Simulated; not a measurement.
## AlAs: single point with PBE

AlAs:

```
As Al
1.0
     0.00000    2.83040    2.83040
     2.83040    0.00000    2.83040
     2.83040    2.83040    0.00000
As Al
1 1
Direct
  0.75000 0.75000 0.75000
  0.00000 0.00000 0.00000
```

```
Program             : unnamed code
Task                : single point
Functional          : PBE
Potentials or basis : all-electron LAPW, scalar-relativistic
Cutoff              : 257 eV (chosen from the basis error)
Basis error allowed : 0.001 eV/atom
k mesh              : 8 × 8 × 8
Occupations         : gaussian, width 0.019 eV
Spin                : no spin polarisation
```

```yaml
Pressure: 2.6 GPa
Band_gap_on_the_k_mesh: 1.44 eV, indirect (least direct gap 2.05 eV)
```

Levels at points of the mesh, in eV from the valence-band top:
| k point | band 13 | band 14 | band 15 | band 16 | band 17 | band 18 | band 19 | band 20 | band 21 |
| --- | --- | --- | --- | --- | --- | --- | --- | --- | --- |
| (0.00, 0.00, 0.00) | -34.37 | -11.87 | 0.00 | 0.00 | 0.00 | 2.05 | 4.30 | 4.30 | 4.30 |
| (0.00, 0.00, -0.50) | -34.37 | -10.45 | -5.56 | -0.82 | -0.82 | 2.15 | 4.69 | 4.69 | 7.76 |
| (0.00, -0.50, -0.50) | -34.37 | -9.90 | -5.42 | -2.17 | -2.17 | 1.44 | 2.30 | 10.34 | 10.34 |

Run time: 9.6 s on 1 thread of Intel(R) Xeon(R) Platinum 8259CL CPU @ 2.50GHz (Skylake/Cascade Lake) (shared host), peak memory 0.31 GiB.

A k mesh can miss the band edges. Expect the measured gap to be larger: semilocal functionals such as PBE lack the derivative discontinuity.
